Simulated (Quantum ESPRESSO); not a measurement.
# AgAu (P-6m2) in Quantum ESPRESSO: settings compared

Aim: see how the results for AgAu move with the level of theory and the settings. Levels: PBEsol, PBEsol+D3, PBEsol+D3(BJ), PBEsol+rVV10, PBEsol+D4. Tasks: relaxation of cell and atoms.

Everything below comes from runs of Quantum ESPRESSO 7.5. Logs are shortened: lines on timing, memory, paths and dates and some standing lists are left out, and cuts for length are marked.

### 1 The structure

The structure is hexagonal, space group P-6m2 (No. 187). Conventional cell: a = 2.935 Å, b = 2.935 Å, c = 4.697 Å, α = 90.00°, β = 90.00°, γ = 120.00°. Around Au (site symmetry -6m2) lie 6 Ag at 2.90 Å and 6 Au at 2.94 Å. Around Ag (site symmetry -6m2) lie 6 Au at 2.90 Å and 6 Ag at 2.94 Å.

The cell comes from a database or a generator and needn't be the stable form of this composition.

### 2 Relaxation of cell and atoms, PBEsol

run.py reads:

```python
import numpy as np
from ase.calculators.espresso import Espresso, EspressoProfile
from ase.io import read

atoms = read('POSCAR')

input_data = {
    'control': {'calculation': 'scf', 'prefix': 'pwscf', 'outdir': './tmp', 'tprnfor': True, 'tstress': True, 'disk_io': 'low'},
    'system': {'ecutwfc': 56.0, 'ecutrho': 448.0, 'nbnd': 22, 'occupations': 'smearing', 'smearing': 'fd', 'degauss': 0.00367493},
    'electrons': {'conv_thr': 4e-10, 'electron_maxstep': 120, 'mixing_beta': 0.5},
}
pseudopotentials = {'Ag': 'ag_pbesol_v1.4.uspp.F.UPF', 'Au': 'au_pbesol_v1.uspp.F.UPF'}
profile = EspressoProfile(command='mpirun -n 2 pw.x -nk 2', pseudo_dir='pseudo')
dft = Espresso(profile=profile, input_data=input_data, pseudopotentials=pseudopotentials, kpts=(10, 10, 6), koffset=(0, 0, 0))
atoms.calc = dft

from ase.optimize import BFGS
from ase.filters import FrechetCellFilter
done = BFGS(FrechetCellFilter(atoms), trajectory='opt.traj').run(fmax=0.02, steps=30)
print('converged', done)
print('cell (A)', np.round(atoms.cell.cellpar(), 5))
print(f'energy {atoms.get_potential_energy():.8f} eV')
print('forces (eV/A)')
print(np.round(atoms.get_forces(), 6))
print('stress (eV/A^3, Voigt)')
print(np.round(atoms.get_stress(), 8))
print(f'Fermi level {dft.get_fermi_level():.4f} eV')
```

POSCAR reads:

```
AgAu
1.0
    2.9351665953      0.0000000000      0.0000000000
   -1.4675832977      2.5419288359      0.0000000000
    0.0000000000      0.0000000000      4.6969050500
Au Ag
1 1
Direct
    0.6666666667      0.3333333333      0.0000000000
    0.0000000000      0.0000000000      0.5000000000
```

Potentials or basis: GBRV 1.5 PBEsol.

Run with:

```bash
> OMP_NUM_THREADS=1 python run.py
```

Log:

```text
Step          Energy          fmax
BFGS:    0    -5582.487669        0.643526
BFGS:    1    -5582.499395        0.482674
BFGS:    2    -5582.510896        0.177059
BFGS:    3    -5582.511436        0.128429
BFGS:    4    -5582.512301        0.063389
BFGS:    5    -5582.512878        0.045442
BFGS:    6    -5582.512926        0.013689
converged True
cell (A) [  2.87629   2.87629   4.6974   90.       90.      120.     ]
energy -5582.51292630 eV
forces (eV/A)
[[ 0.  0.  0.]
 [-0. -0. -0.]]
stress (eV/A^3, Voigt)
[0.00081349 0.00081349 0.00075013 0.         0.         0.        ]
Fermi level 16.5270 eV
```

espresso.pwi:

```text
&CONTROL
   calculation      = 'scf'
   tstress          = .true.
   tprnfor          = .true.
   outdir           = './tmp'
   prefix           = 'pwscf'
   disk_io          = 'low'
   pseudo_dir       = 'pseudo'
/
&SYSTEM
   nbnd             = 22
   ecutwfc          = 56.0
   ecutrho          = 448.0
   occupations      = 'smearing'
   degauss          = 0.00367493
   smearing         = 'fd'
   ntyp             = 2
   nat              = 2
   ibrav            = 0
/
&ELECTRONS
   electron_maxstep = 120
   conv_thr         = 4e-10
   mixing_beta      = 0.5
/
&IONS
/
&CELL
/
&FCP
/
&RISM
/
ATOMIC_SPECIES
Au 196.966569 au_pbesol_v1.uspp.F.UPF
Ag 107.8682 ag_pbesol_v1.4.uspp.F.UPF

K_POINTS automatic
10 10 6  0 0 0

CELL_PARAMETERS angstrom
2.87629277454013 -0.00000000000000 0.00000000000000
-1.43814638731906 2.49094261150347 -0.00000000000001
-0.00000000000000 -0.00000000000001 4.69740413652753

ATOMIC_POSITIONS angstrom
Au 1.4381463874 0.8303142038 -0.0000000000  
Ag -0.0000000000 -0.0000000000 2.3487020683
```

espresso.pwo:

```text
This program is part of the open-source Quantum ESPRESSO suite
     for quantum simulation of materials; please cite
         "P. Giannozzi et al., J. Phys.:Condens. Matter 21 395502 (2009);
         "P. Giannozzi et al., J. Phys.:Condens. Matter 29 465901 (2017);
         "P. Giannozzi et al., J. Chem. Phys. 152 154105 (2020);
     in publications or presentations arising from this work. More details at

Warning: card &CELL ignored
Warning: card &FCP ignored
Warning: card &RISM ignored

     Message from routine setup:
     using ibrav=0 with symmetry is DISCOURAGED, use correct ibrav instead

     K-points division:     npool     =       2
     Subspace diagonalization in iterative solution of the eigenvalue problem:
     a serial algorithm will be used

     G-vector sticks info
     --------------------
     sticks:   dense  smooth     PW     G-vecs:    dense   smooth      PW
     Sum         913     451    139                36335    12829    2177

     Using Slab Decomposition

     bravais-lattice index     =            0
     lattice parameter (alat)  =       5.4354  a.u.
     unit-cell volume          =     227.1179 (a.u.)^3
     number of atoms/cell      =            2
     number of atomic types    =            2
     number of electrons       =        30.00
     number of Kohn-Sham states=           22
     kinetic-energy cutoff     =      56.0000  Ry
     charge density cutoff     =     448.0000  Ry
     scf convergence threshold =      4.0E-10
     mixing beta               =       0.5000
     number of iterations used =            8  plain     mixing
     Exchange-correlation= SLA  PW   PSX  PSC
                           (   1   4  10   8   0   0   0)

     celldm(1)=   5.435406  celldm(2)=   0.000000  celldm(3)=   0.000000
     celldm(4)=   0.000000  celldm(5)=   0.000000  celldm(6)=   0.000000

     crystal axes: (cart. coord. in units of alat)
               a(1) = (   1.000000  -0.000000   0.000000 )
               a(2) = (  -0.500000   0.866025  -0.000000 )
[... 55 lines left out ...]
        k(    5) = (   0.0000000   0.1154701   0.0000000), wk =   0.0200000
        k(    6) = (   0.0000000   0.1154701   0.1020526), wk =   0.0400000
[... 48 lines left out ...]
        k(   55) = (   0.3000000   0.5196152   0.2041051), wk =   0.0400000
        k(   56) = (   0.3000000   0.5196152  -0.3061577), wk =   0.0200000

     Dense  grid:    36335 G-vectors     FFT dimensions: (  40,  40,  60)

     Smooth grid:    12829 G-vectors     FFT dimensions: (  25,  25,  45)

     Check: negative core charge=   -0.000002

     Initial potential from superposition of free atoms

     starting charge      29.4998, renormalised to      30.0000
     Starting wfcs are   22 randomized atomic wfcs

     Self-consistent Calculation

     iteration #  1     ecut=    56.00 Ry     beta= 0.50
     Davidson diagonalization with overlap
     ethr =  1.00E-02,  avg # of iterations =  4.9

     total energy              =    -410.01895998 Ry
     estimated scf accuracy    <       0.83835499 Ry
[... 50 lines left out ...]
     iteration #  9     ecut=    56.00 Ry     beta= 0.50
     Davidson diagonalization with overlap
     ethr =  2.72E-10,  avg # of iterations =  2.0

     End of self-consistent calculation

          k = 0.0000 0.0000 0.0000 (  1641 PWs)   bands (ev):

   -75.2911 -38.7882 -38.7275 -38.7275   7.4278   9.7744  11.8116  11.9005
    11.9005  12.2504  12.2504  12.6150  12.6150  14.0437  14.0437  15.7977
    20.0266  31.5654  33.6394  34.2980  34.8733  34.8733
[... 117 lines left out ...]
   -75.2786 -38.8599 -38.7725 -38.7610   9.7898  10.2475  10.3694  11.8039
    12.1701  12.3955  12.7966  13.7363  14.2358  14.7501  16.6666  18.0980
    22.9522  23.8005  25.2711  26.9568  27.9097  32.0065

          k = 0.0000-0.5774 0.1021 (  1600 PWs)   bands (ev):

   -75.2786 -38.8599 -38.7725 -38.7610   9.7229  10.0778  10.7761  11.4524
    11.9264  12.4934  13.5809  13.7233  14.0472  14.7537  16.5611  18.0265
    21.9271  22.9307  27.0463  27.3840  28.5543  32.2556

          k = 0.0000-0.5774 0.2041 (  1596 PWs)   bands (ev):

   -75.2786 -38.8598 -38.7724 -38.7611   9.6528  10.1235  10.8108  10.9829
    12.2688  12.9638  13.4793  13.8016  14.2359  14.7562  16.5004  17.7321
    20.6429  22.0526  28.5369  29.4037  29.7673  32.0782

          k = 0.0000-0.5774-0.3062 (  1600 PWs)   bands (ev):
[... 193 lines left out ...]
   -75.2773 -38.8317 -38.8071 -38.7706  10.6274  10.6944  11.2958  11.3454
    11.9148  11.9446  12.6879  12.7413  13.8660  14.2197  19.5695  19.7312
    21.5098  23.0813  23.5252  23.5392  32.3687  32.7880

     the Fermi energy is    16.5270 ev

!    total energy              =    -410.30716805 Ry
     estimated scf accuracy    <          3.7E-10 Ry
     smearing contrib. (-TS)   =      -0.00049032 Ry
     internal energy E=F+TS    =    -410.30667773 Ry

     The total energy is F=E-TS. E is the sum of the following terms:
     one-electron contribution =    -134.57837018 Ry
     hartree contribution      =      90.62816795 Ry
     xc contribution           =     -90.69695300 Ry
     ewald contribution        =    -275.65952250 Ry

     convergence has been achieved in   9 iterations

     Forces acting on atoms (cartesian axes, Ry/au):

     atom    1 type  1   force =     0.00000000    0.00000000    0.00000000
     atom    2 type  2   force =    -0.00000000   -0.00000000   -0.00000000

     Total force =     0.000000     Total SCF correction =     0.000000

     Computing stress (Cartesian axis) and pressure

          total   stress  (Ry/bohr**3)                   (kbar)     P=       -1.27
  -0.00000886  -0.00000000  -0.00000000           -1.30       -0.00       -0.00
  -0.00000000  -0.00000886  -0.00000000           -0.00       -1.30       -0.00
  -0.00000000  -0.00000000  -0.00000817           -0.00       -0.00       -1.20

=------------------------------------------------------------------------------=
   JOB DONE.
=------------------------------------------------------------------------------=
```

It took 2.1 min on 2 MPI ranks of Arm Neoverse V2, shared host; peak memory 0.38 GiB.

Results:

```yaml
Free_energy: -5582.5134 eV
Relaxed_volume: 16.83 Å³/atom
Relaxed_cell: a = 2.876 Å, b = 2.876 Å, c = 4.697 Å, α = 90.00°, β = 90.00°, γ = 120.00°
Space_group_after_relaxing_to_0.05_Å: P-6m2 (No. 187)
Energy_gained_by_relaxing: 12.6 meV/atom
Ionic_steps: 7
Pressure_after_relaxing: -0.1 GPa
Band_gap_on_the_k_mesh: none (metal or under the smearing width)
```

Step by step:
```
step  energy change (eV)  largest force (eV/Å)  pressure (GPa)  volume (Å³)
   1              0.0000                0.0000           -5.21        35.04
   2             -0.0117                0.0000           -3.79        34.62
   3             -0.0232                0.0000            0.55        33.51
   4             -0.0238                0.0000            0.17        33.59
   5             -0.0246                0.0000           -0.25        33.69
   6             -0.0252                0.0000           -0.33        33.70
   7             -0.0253                0.0000           -0.13        33.66
```

Final structure:
```
Au Ag
1.0
     2.87629    0.00000    0.00000
    -1.43815    2.49094    0.00000
     0.00000    0.00000    4.69740
Au Ag
1 1
Direct
  0.66667 0.33333 0.00000
  0.00000 0.00000 0.50000
```

Levels at points of the mesh, in eV from the Fermi level:
```csv
k point,band 13,band 14,band 15,band 16,band 17,band 18
"(0.00, 0.00, 0.00)",-3.91,-2.48,-2.48,-0.73,3.50,15.04
"(0.00, 0.00, -0.50)",-3.21,-3.21,-2.68,-2.68,10.96,11.72
"(0.00, -0.50, 0.00)",-2.29,-1.78,0.14,1.57,6.43,7.27
"(0.00, -0.50, -0.50)",-2.52,-1.77,0.44,0.66,3.65,5.17
```

The run has no spin-orbit coupling, so splittings on Au are missing.

### 3 Relaxation of cell and atoms, PBEsol+D3

Edit run.py of step 2 so:

```diff
@@ -8,3 +8,3 @@
     'control': {'calculation': 'scf', 'prefix': 'pwscf', 'outdir': './tmp', 'tprnfor': True, 'tstress': True, 'disk_io': 'low'},
-    'system': {'ecutwfc': 56.0, 'ecutrho': 448.0, 'nbnd': 22, 'occupations': 'smearing', 'smearing': 'fd', 'degauss': 0.00367493},
+    'system': {'ecutwfc': 56.0, 'ecutrho': 448.0, 'nbnd': 22, 'occupations': 'smearing', 'smearing': 'fd', 'degauss': 0.00367493, 'vdw_corr': 'grimme-d3', 'dftd3_version': 3},
     'electrons': {'conv_thr': 4e-10, 'electron_maxstep': 120, 'mixing_beta': 0.5},
```

POSCAR is that of step 2.

Potentials or basis: GBRV 1.5 PBEsol.

Run with:

```bash
> OMP_NUM_THREADS=1 python run.py
```

Log:

```text
Step          Energy          fmax
BFGS:    0    -5583.264327        0.939380
BFGS:    1    -5583.292471        0.707060
BFGS:    2    -5583.319944        0.232990
BFGS:    3    -5583.321378        0.103923
BFGS:    4    -5583.321683        0.088091
BFGS:    5    -5583.322674        0.013233
converged True
cell (A) [  2.85451   2.85451   4.65776  90.       90.      120.     ]
energy -5583.32267395 eV
forces (eV/A)
[[-0. -0.  0.]
 [ 0.  0.  0.]]
stress (eV/A^3, Voigt)
[ 0.00014048  0.00014048  0.00080522 -0.         -0.          0.        ]
Fermi level 17.0691 eV
```

espresso.pwi:

```text
&CONTROL
   calculation      = 'scf'
   tstress          = .true.
   tprnfor          = .true.
   outdir           = './tmp'
   prefix           = 'pwscf'
   disk_io          = 'low'
   pseudo_dir       = 'pseudo'
/
&SYSTEM
   nbnd             = 22
   ecutwfc          = 56.0
   ecutrho          = 448.0
   occupations      = 'smearing'
   degauss          = 0.00367493
   smearing         = 'fd'
   vdw_corr         = 'grimme-d3'
   dftd3_version    = 3
   ntyp             = 2
   nat              = 2
   ibrav            = 0
/
&ELECTRONS
   electron_maxstep = 120
   conv_thr         = 4e-10
   mixing_beta      = 0.5
/
&IONS
/
&CELL
/
&FCP
/
&RISM
/
ATOMIC_SPECIES
Au 196.966569 au_pbesol_v1.uspp.F.UPF
Ag 107.8682 ag_pbesol_v1.4.uspp.F.UPF

K_POINTS automatic
10 10 6  0 0 0

CELL_PARAMETERS angstrom
2.85451404785190 -0.00000000000000 0.00000000000000
-1.42725702397458 2.47208168092919 -0.00000000000000
-0.00000000000000 -0.00000000000000 4.65776335631470

ATOMIC_POSITIONS angstrom
Au 1.4272570241 0.8240272269 -0.0000000000  
Ag -0.0000000000 -0.0000000000 2.3288816782
```

espresso.pwo:

```text
This program is part of the open-source Quantum ESPRESSO suite
     for quantum simulation of materials; please cite
         "P. Giannozzi et al., J. Phys.:Condens. Matter 21 395502 (2009);
         "P. Giannozzi et al., J. Phys.:Condens. Matter 29 465901 (2017);
         "P. Giannozzi et al., J. Chem. Phys. 152 154105 (2020);
     in publications or presentations arising from this work. More details at

Warning: card &CELL ignored
Warning: card &FCP ignored
Warning: card &RISM ignored

     Message from routine setup:
     using ibrav=0 with symmetry is DISCOURAGED, use correct ibrav instead

     K-points division:     npool     =       2
     Subspace diagonalization in iterative solution of the eigenvalue problem:
     a serial algorithm will be used

     G-vector sticks info
     --------------------
     sticks:   dense  smooth     PW     G-vecs:    dense   smooth      PW
     Sum         913     439    139                35531    12491    2093

     Using Slab Decomposition

     bravais-lattice index     =            0
     lattice parameter (alat)  =       5.3942  a.u.
     unit-cell volume          =     221.8038 (a.u.)^3
     number of atoms/cell      =            2
     number of atomic types    =            2
     number of electrons       =        30.00
     number of Kohn-Sham states=           22
     kinetic-energy cutoff     =      56.0000  Ry
     charge density cutoff     =     448.0000  Ry
[... 152 lines left out ...]
     iteration #  1     ecut=    56.00 Ry     beta= 0.50
     Davidson diagonalization with overlap
     ethr =  1.00E-02,  avg # of iterations =  4.9

     total energy              =    -410.08573795 Ry
     estimated scf accuracy    <       0.82452003 Ry
[... 50 lines left out ...]
     iteration #  9     ecut=    56.00 Ry     beta= 0.50
     Davidson diagonalization with overlap
     ethr =  2.52E-10,  avg # of iterations =  1.9

     End of self-consistent calculation

          k = 0.0000 0.0000 0.0000 (  1545 PWs)   bands (ev):

   -74.8115 -38.3114 -38.2427 -38.2427   7.7575  10.1397  12.2566  12.3477
    12.3477  12.7017  12.7017  13.0882  13.0882  14.5702  14.5702  16.2672
    20.7236  32.1299  34.2648  34.9412  35.6785  35.6785
[... 129 lines left out ...]
   -74.7976 -38.3875 -38.2941 -38.2794  10.0068  10.4933  11.2068  11.3920
    12.7254  13.4405  13.9842  14.3322  14.7758  15.3038  16.9851  18.2955
    21.3189  22.7380  29.2225  30.1386  30.4512  32.8412

          k = 0.0000-0.5774-0.3064 (  1548 PWs)   bands (ev):

   -74.7975 -38.3874 -38.2940 -38.2794  10.0701  10.3881  11.1582  11.2704
    13.1016  13.5511  14.1328  14.3150  14.5199  15.3040  17.4800  17.6951
    20.8614  22.3857  30.5327  31.0566  31.3225  31.3874

          k = 0.1000 0.1732 0.0000 (  1587 PWs)   bands (ev):
[... 187 lines left out ...]
   -74.7961 -38.3568 -38.3298 -38.2921  11.0205  11.0806  11.7045  11.7579
    12.3583  12.3727  13.1635  13.2090  14.3941  14.7534  20.2072  20.3257
    22.1621  23.7519  24.1962  24.2411  33.1143  33.5611

     the Fermi energy is    17.0691 ev

!    total energy              =    -410.36668341 Ry
     estimated scf accuracy    <          2.7E-10 Ry
     smearing contrib. (-TS)   =      -0.00049242 Ry
     internal energy E=F+TS    =    -410.36619099 Ry

     The total energy is F=E-TS. E is the sum of the following terms:
     one-electron contribution =    -131.17634274 Ry
     hartree contribution      =      89.45846613 Ry
     xc contribution           =     -90.73188145 Ry
     ewald contribution        =    -277.85622560 Ry
     DFT-D3 Dispersion         =      -0.06020733 Ry

     convergence has been achieved in   9 iterations

     Forces acting on atoms (cartesian axes, Ry/au):

     atom    1 type  1   force =    -0.00000000   -0.00000000    0.00000000
     atom    2 type  2   force =     0.00000000    0.00000000    0.00000000

     Total force =     0.000000     Total SCF correction =     0.000000

     Computing stress (Cartesian axis) and pressure

          total   stress  (Ry/bohr**3)                   (kbar)     P=       -0.58
  -0.00000153  -0.00000000   0.00000000           -0.23       -0.00        0.00
  -0.00000000  -0.00000153   0.00000000           -0.00       -0.23        0.00
   0.00000000   0.00000000  -0.00000877            0.00        0.00       -1.29

=------------------------------------------------------------------------------=
   JOB DONE.
=------------------------------------------------------------------------------=
```

Run time: 1.8 min. Hardware: 2 MPI ranks of Arm Neoverse V2, shared host; peak memory 0.4 GiB.

What came out:

| Quantity | Value |
| --- | --- |
| Free energy | -5583.3232 eV |
| Relaxed volume | 16.43 Å³/atom |
| Relaxed cell | a = 2.855 Å, b = 2.855 Å, c = 4.658 Å, α = 90.00°, β = 90.00°, γ = 120.00° |
| Space group after relaxing (to 0.05 Å) | P-6m2 (No. 187) |
| Energy gained by relaxing | 29.2 meV/atom |
| Ionic steps | 6 |
| Pressure after relaxing | -0.1 GPa |
| Band gap on the k mesh | none (metal or under the smearing width) |

The path:
```csv
step,energy change (eV),largest force (eV/Å),pressure (GPa),volume (Å³)
1,0.0000,0.0000,-8.07,35.04
2,-0.0281,0.0000,-6.03,34.39
3,-0.0556,0.0000,1.17,32.62
4,-0.0571,0.0000,-0.02,32.86
5,-0.0574,0.0000,-0.06,32.87
6,-0.0583,0.0000,-0.06,32.87
```

Final structure:
```yaml
crystal:
  lattice:
    - [2.85451, 0.00000, 0.00000]
    - [-1.42726, 2.47208, 0.00000]
    - [0.00000, 0.00000, 4.65776]
  atoms:
    - { symbol: Au, position: [0.66667, 0.33333, 0.00000] }
    - { symbol: Ag, position: [0.00000, 0.00000, 0.50000] }
```

Levels at points of the mesh, in eV from the Fermi level:
| k point | band 13 | band 14 | band 15 | band 16 | band 17 | band 18 |
| --- | --- | --- | --- | --- | --- | --- |
| (0.00, 0.00, 0.00) | -3.98 | -2.50 | -2.50 | -0.80 | 3.65 | 15.06 |
| (0.00, 0.00, -0.50) | -3.24 | -3.24 | -2.71 | -2.71 | 11.14 | 11.95 |
| (0.00, -0.50, 0.00) | -2.29 | -1.77 | 0.14 | 1.64 | 6.53 | 7.39 |
| (0.00, -0.50, -0.50) | -2.55 | -1.77 | 0.41 | 0.63 | 3.79 | 5.32 |

Caveat: pairwise dispersion overbinds metals, which lowers pressure and volume.

[end of part 1 of 3]
